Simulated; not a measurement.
Set up this calculation, as an ASE script.

```
Task                : single point
Functional          : RPBE
Dispersion          : D4
Potentials or basis : PseudoDojo LDA
Cutoff              : 1143 eV
Density cutoff      : 4572 eV
k mesh              : 12 × 12 × 12
Occupations         : cold, width 0.1 eV
Spin                : collinear spin, ferromagnetic start
Starting moments    : [2.0] μB
Hubbard terms       : V d U = 5.3 eV
Driver              : calculator
Hubbard projectors  : all-electron-atomic
Double counting     : fll (the default)
```

The structure of V lies in POSCAR:

```
V
1.0
   -1.5143500000      1.5143500000      1.5143500000
    1.5143500000     -1.5143500000      1.5143500000
    1.5143500000      1.5143500000     -1.5143500000
V
1
Direct
    0.0000000000      0.0000000000      0.0000000000
```

These files were run (other wordings do the same):

run.py

```python
import json

import ase.io
import numpy as np
from ase.calculators.calculator import CalculationFailed, Calculator
from ase.stress import full_3x3_to_voigt_6_stress
from ase.units import GPa

import dft as az

class DftCalculator(Calculator):
    implemented_properties = ["energy", "free_energy", "forces", "stress", "magmom"]

    def calculate(self, atoms, properties, system_changes):
        super().calculate(atoms, properties, system_changes)
        structure = atoms.copy()
        structure.set_constraint()
        structure.set_momenta(None)
        structure.set_masses(None)
        outcome = (
            az.Crystal.from_ase(structure)
            .calculation()
            .basis(xc_grid=2)
            .kpoints(12, 12, 12)
            .functional("rpbe", dispersion="d4")
            .pseudopotentials(kind="nc", accuracy="standard", xc_functional="lda")
            .hubbard(projectors="all-electron-atomic")
            .hubbard("V", "d", u_eff=5.3)
            .spin("collinear")
            .scf(tolerance=2e-10)
            .occupations(method="cold", width=0.1)
            .forces()
            .stress()
            .run(threads=2)
        )
        if not outcome.report["converged"]:
            raise CalculationFailed("SCF not converged")
        report = outcome.report
        self.results = {
            "free_energy": report["lagrangian_ev"],
            "energy": report["lagrangian_ev"],
            "forces": np.array(report["forces_ev_ang"]),
            "stress": -GPa * full_3x3_to_voigt_6_stress(report["stress_gpa"]),
            "magmom": report["magnetization_mub"],
        }

np.set_printoptions(precision=5, suppress=True, linewidth=110)
atoms = ase.io.read("POSCAR", format="vasp")
atoms.set_initial_magnetic_moments([2.0])
atoms.calc = DftCalculator()
print(f"free energy {atoms.get_potential_energy():.6f} eV")
print("forces (eV/A)", atoms.get_forces(), sep="\n")
print("stress (GPa, Voigt, tension positive)", atoms.get_stress() / GPa, sep="\n")
print(f"moment {atoms.get_magnetic_moment():.4f} muB")
```

Potentials or basis: PseudoDojo LDA.

Launch:

```bash
$ python run.py
```

Results of the run:

```
Pressure        : 70.9 GPa
Net moment      : 4.21 μB per cell
Absolute moment : 4.21 μB per cell
Site moments    : V +3.38 μB
```

Caveat: the potentials were made for another functional, which shifts forces and pressure; the magnetic or orbital state may not be the lowest; the pressure on the cell as given is tens of GPa; the U is typed as a test and isn't derived for this compound; the thresholds are loose for stress.

It took 5.1 s on 2 threads of Arm Neoverse V2, on a shared host, peak memory 0.48 GiB.
